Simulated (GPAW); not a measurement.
VH in GPAW: convergence with plane-wave cutoff (eV)

Crystal: VH.

```
V H
1.0
     0.00000    1.96375    1.96375
     1.96375    0.00000    1.96375
     1.96375    1.96375    0.00000
V H
1 1
Direct
  0.00000 0.00000 0.00000
  0.50000 0.50000 0.50000
```

The cell comes from a database or a generator and needn't be the stable form of this composition.

- Program: GPAW 26.7.0
- Task: convergence study
- Functional: PBE
- Potentials or basis: GPAW PAW data sets (gpaw-data 1.2.1)
- Cutoff: 200 eV
- Basis: pw
- k mesh: 9 × 9 × 9
- Occupations: fermi-dirac, width 0.05 eV
- Spin: collinear spin, ferromagnetic start
- Starting moments: [2.0, 0.0] μB

These are the settings of the first run; the series varies plane-wave cutoff (eV), with any setting tied to it.

Hardware: 1 thread of Arm Neoverse V2, on a shared host.

Problem. The values tried are 200, 250, 300, 350, 400, 500, 600, 800, 1000, loosest first. From which on does the pressure stay within 0.1 GPa of the tightest run that finished?

Solution. From 800 on.

| plane-wave cutoff (eV) | energy less the tightest run, at zero smearing (meV/atom) | pressure (GPa) | SCF cycles | CPU time (s) | peak memory (GiB) |
| --- | --- | --- | --- | --- | --- |
| 200 | 357.18 | -12.76 | 13 | 7.8 | 0.12 |
| 250 | 168.80 | -3.78 | 13 | 8.4 | 0.12 |
| 300 | 83.98 | -0.70 | 13 | 9.3 | 0.12 |
| 350 | 43.61 | 0.91 | 13 | 9.8 | 0.12 |
| 400 | 20.86 | 2.18 | 13 | 12 | 0.13 |
| 500 | 4.89 | 3.37 | 13 | 14 | 0.13 |
| 600 | 1.43 | 3.67 | 13 | 14 | 0.14 |
| 800 | 0.13 | 3.78 | 13 | 22 | 0.16 |
| 1000 | 0.00 | 3.80 | 13 | 35 | 0.17 |

Against the tightest run, the energy stays within 1 meV/atom from 800 on. The tightest run that finished is the yardstick and may itself not be fully converged.
